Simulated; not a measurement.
The system is SbAs.

```
CELL_PARAMETERS angstrom
2.03271 1.17359 3.71659
-2.03271 1.17359 3.71659
0.00000 -2.34718 3.71659
ATOMIC_POSITIONS crystal
Sb 0.77090 0.77090 0.77090
As 0.22910 0.22910 0.22910
```

The cell is a database's computed one.

Program: an electronic-structure code. Alike in all runs: task band structure; no spin polarisation; cell as given; k mesh 8 × 8 × 8; cutoff (eV) 251; smearing fermi-dirac 0.05 eV; basis error allowed 0.001 eV/atom.

**Question.** Order these runs on this cell by their pressure, lowest first.
A. level PBEsol; potentials or basis all-electron LAPW, non-relativistic
B. level BLYP; potentials or basis all-electron LAPW, scalar-relativistic
C. level LDA; potentials or basis all-electron LAPW, scalar-relativistic

**Answer.** C (-3.0 GPa), A (-1.5 GPa), B (5.5 GPa).

Caveats: relativity is left out, which matters for the heavier elements (some runs).

Not every run made on this cell is shown here.

Timing: 3 timed runs behind this (inputs of 2 atoms) needed 26 to 96 s of wall time each, on one thread of various AMD EPYC and Arm Neoverse processors. The hosts were shared, so the times are rough. The program was a development build.
